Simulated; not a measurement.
A relaxation computed with an electronic-structure code, from input to last step.

```yaml
crystal:
  lattice:
    - [5.6779990289, 0.0, 0.0]
    - [-2.8389995144, 4.9172914017, 0.0]
    - [0.0, 0.0, 4.428]
  atoms:
    - { symbol: Rh, position: [0.5, 0.0, 0.0] }
    - { symbol: Rh, position: [0.5, 0.5, 0.0] }
    - { symbol: Rh, position: [0.0, 0.5, 0.0] }
    - { symbol: Pb, position: [0.3333333333, 0.6666666667, 0.5] }
    - { symbol: Pb, position: [0.6666666667, 0.3333333333, 0.5] }
    - { symbol: Pb, position: [0.0, 0.0, 0.0] }
basis:
  ecutwfc: 420
kpoints:
  mp_grid: { grid: [6, 6, 4] }
hamiltonian:
  xc: pbe
scf:
  occupations: { method: gaussian, width: 0.1 }
  lower_state_search: "off"
output:
  forces: true
  stress: true
  eigenvalues: true
relax:
  adjacent_minimum: "off"
  f_tol: 0.04
  max_steps: 70
  cell: { stress_tol: 0.4 }
```

```bash
dft run input.yaml --threads 1 --pin off --max-ram 2560MiB --backend cpu --events-out ev --progress --plain --runs-dir out
```

These are results of DFT PBE, scalar-relativistic, plane waves, PAW, not measurements.

Of 5 frames 5 are shown, positions in Å and forces in eV/Å; the SCF threshold varies from step to step. Steps run on the plane waves of an earlier cell, with a Pulay correction in the pressure. The basis is chosen afresh for the last frame, the zero of the energies, and at times for earlier ones too; energy and pressure step there, also at an unchanged geometry. The mark taken_back stands on steps that the optimiser undid.

```xyz
6
Lattice="5.6780 0.0000 0.0000 -2.8390 4.9173 0.0000 0.0000 0.0000 4.4280" Properties=species:S:1:pos:R:3:forces:R:3 pbc="T T T" step=1 free_energy_over_end_meV_per_atom=16.75 pressure_GPa=5.73
Rh    2.8390    0.0000    0.0000    0.0000    0.0000    0.0000
Rh    1.4195    2.4586    0.0000    0.0000    0.0000    0.0000
Rh   -1.4195    2.4586    0.0000    0.0000    0.0000    0.0000
Pb    0.0000    3.2782    2.2140    0.0000    0.0000    0.0000
Pb    2.8390    1.6391    2.2140    0.0000    0.0000    0.0000
Pb    0.0000    0.0000    0.0000    0.0000    0.0000    0.0000
6
Lattice="5.9168 0.0000 0.0000 -2.9584 5.1241 0.0000 0.0000 0.0000 4.5873" Properties=species:S:1:pos:R:3:forces:R:3 pbc="T T T" step=2 free_energy_over_end_meV_per_atom=35.67 pressure_GPa=-6.45 taken_back
Rh    2.9584    0.0000    0.0000    0.0000    0.0000    0.0000
Rh    1.4792    2.5620    0.0000    0.0000    0.0000    0.0000
Rh   -1.4792    2.5620    0.0000    0.0000    0.0000    0.0000
Pb    0.0000    3.4161    2.2937    0.0000    0.0000    0.0000
Pb    2.9584    1.7080    2.2937    0.0000    0.0000    0.0000
Pb    0.0000    0.0000    0.0000    0.0000    0.0000    0.0000
6
Lattice="5.7793 0.0000 0.0000 -2.8896 5.0050 0.0000 0.0000 0.0000 4.5098" Properties=species:S:1:pos:R:3:forces:R:3 pbc="T T T" step=3 free_energy_over_end_meV_per_atom=0.72 pressure_GPa=-0.75
Rh    2.8896    0.0000    0.0000    0.0000    0.0000    0.0000
Rh    1.4448    2.5025    0.0000    0.0000    0.0000    0.0000
Rh   -1.4448    2.5025    0.0000    0.0000    0.0000    0.0000
Pb    0.0000    3.3367    2.2549    0.0000    0.0000    0.0000
Pb    2.8896    1.6683    2.2549    0.0000    0.0000    0.0000
Pb    0.0000    0.0000    0.0000    0.0000    0.0000    0.0000
6
Lattice="5.7628 0.0000 0.0000 -2.8814 4.9907 0.0000 0.0000 0.0000 4.5046" Properties=species:S:1:pos:R:3:forces:R:3 pbc="T T T" step=4 free_energy_over_end_meV_per_atom=0.29 pressure_GPa=-0.01
Rh    2.8814    0.0000    0.0000    0.0000    0.0000    0.0000
Rh    1.4407    2.4954    0.0000    0.0000    0.0000    0.0000
Rh   -1.4407    2.4954    0.0000    0.0000    0.0000    0.0000
Pb    0.0000    3.3271    2.2523    0.0000    0.0000    0.0000
Pb    2.8814    1.6636    2.2523    0.0000    0.0000    0.0000
Pb    0.0000    0.0000    0.0000    0.0000    0.0000    0.0000
6
Lattice="5.7628 0.0000 0.0000 -2.8814 4.9907 0.0000 0.0000 0.0000 4.5046" Properties=species:S:1:pos:R:3:forces:R:3 pbc="T T T" step=5 free_energy_over_end_meV_per_atom=0.00 pressure_GPa=-0.02
Rh    2.8814    0.0000    0.0000    0.0000    0.0000    0.0000
Rh    1.4407    2.4954    0.0000    0.0000    0.0000    0.0000
Rh   -1.4407    2.4954    0.0000    0.0000    0.0000    0.0000
Pb    0.0000    3.3271    2.2523    0.0000    0.0000    0.0000
Pb    2.8814    1.6636    2.2523    0.0000    0.0000    0.0000
Pb    0.0000    0.0000    0.0000    0.0000    0.0000    0.0000
```

Time: 24 s on 1 thread of Intel(R) Xeon(R) 6975P-C (Granite Rapids) (shared host), peak memory 0.48 GiB.

The k mesh is coarse. Spin–orbit coupling is left out, which can shift energies with elements as heavy as these.